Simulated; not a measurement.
## P$_{2}$W (C2/m)

The calculation used DFT PBEsol, scalar-relativistic, plane waves, PAW.

Plane waves to 420 eV, a k mesh through Γ of 12×12×6 on the computed 6-atom cell and Gaussian smearing (0.10 eV); no spin polarisation.

The structure is relaxed at this level of theory with its symmetry kept. Whether it is the stable form of this composition wasn't checked.

```
P W
1.0
     4.22823   -1.57360    0.00162
     4.22823    1.57360    0.00162
    -3.64011    0.00000    6.50050
P W
4 2
Direct
  0.13856 0.13856 0.02461
  0.86144 0.86144 0.97539
  0.60123 0.60123 0.39942
  0.39877 0.39877 0.60058
  0.84240 0.84240 0.29381
  0.15760 0.15760 0.70619
```

```
Space group                                                       : C2/m (No. 12)
Volume per atom                                                   : 14.42 Å³
Formation energy from the elements' standard states (uncorrected) : -0.484 eV/atom
Kohn–Sham band gap                                                : none (metal)
Density of states at the Fermi level                              : 1.38 states/eV per cell
Löwdin character within 0.5 eV of the Fermi level                 : W 5d 60 %, P 3p 26 %, unprojected 6 %
Bulk modulus                                                      : 204 GPa
Its pressure derivative                                           : 4.4
Bader charges (e)                                                 : P (2 in the cell) -0.34, P (2 in the cell) -0.55, W (2 in the cell) 0.89
```

Spin-orbit coupling is left out, which matters for the bands of heavy elements.

Timing: 8 of the runs behind this took 3.8 s to 5.1 min of wall time each (median 3.4 min), on one thread of Arm Neoverse V1 (where recorded). Among them: PBEsol fixed-volume relaxation (4 runs), 2.6 to 3.6 min each; PBEsol single point, 4 min; PBEsol cell relaxation, 5.1 min. This isn't a like-for-like benchmark. Some hosts were shared with other jobs. The program was a development build.
